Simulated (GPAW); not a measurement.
A run of GPAW 26.7.0 is set up as follows.

File run.py:

```python
from ase import Atoms
from ase.dft.bandgap import bandgap
from ase.io import write
from ase.units import Bohr, GPa
from gpaw import GPAW, PW, setup_paths
from gpaw.elf import elf_from_dft_calculation

setup_paths.insert(0, '.')

atoms = Atoms(['Ti', 'Na', 'O', 'O'],
              cell=[[1.50659145, 0.8698309792, 5.3990454898],
                    [-1.50659145, 0.8698309792, 5.3990454898],
                    [0.0, -1.7396619584, 5.3990454898]],
              scaled_positions=[[0.5, 0.5, 0.5],
                                [0.0, 0.0, 0.0],
                                [0.23619639, 0.23619639, 0.23619639],
                                [0.76380361, 0.76380361, 0.76380361]],
              pbc=True)

calc = GPAW(mode=PW(800),
            xc='PBEsol',
            kpts={'size': (10, 10, 10), 'gamma': True},
            occupations={'name': 'fermi-dirac', 'width': 0.05},
            nbands=29,
            convergence={'density': 1e-05, 'energy': 1e-05},
            maxiter=150,
            txt='gpaw.txt')
atoms.calc = calc
energy = atoms.get_potential_energy()
forces = atoms.get_forces()
stress = atoms.get_stress()
calc.write('gs.gpw')
write('result.traj', atoms)
print(f'Energy: {energy:.6f} eV')
print('Forces (eV/A):')
print(forces.round(4))
print('Stress (GPa):', (stress / GPa).round(3))
print('Fermi level:', round(calc.get_fermi_level(), 4), 'eV')
print(f'Gap: {bandgap(calc)[0]:.4f} eV, direct: {bandgap(calc, direct=True)[0]:.4f} eV')

# fields on the real-space grid
write('density.cube', atoms, data=calc.get_pseudo_density() * Bohr**3)
write('potential.cube', atoms, data=calc.get_electrostatic_potential())
write('elf.cube', atoms, data=elf_from_dft_calculation(calc).data)
```

Potentials or basis: PAW data sets generated in the run's folder for this functional, pw.

Command:

```bash
$ gpaw-setup -f PBEsol Na O Ti
$ OMP_NUM_THREADS=1 python run.py
```

Problem. Estimate the largest force.

Solution. 0.014 eV/Å.

Problem. Predict the band gap on the k mesh.

Solution. None (metal or under the smearing width).

Problem. What does it give for the pressure?

Solution. -2.9 GPa.

Stress tensor (GPa, compression positive):
```
-5.25  0.00  0.00
 0.00 -5.25  0.00
 0.00  0.00  1.85
```

Caveat: an odd number of electrons without spin polarisation forces a metal; a magnetic or distorted state may lie lower; semilocal functionals often make such compounds metallic where correlation or magnetic order opens a gap, which also shifts bond lengths; the program warned that so skewed a cell can give wrong results.

Time and hardware: the PBEsol single point behind this (4 atoms in its input) took 5.5 min (wall time) on one thread of Arm Neoverse V2. The host was shared, so the time is rough.
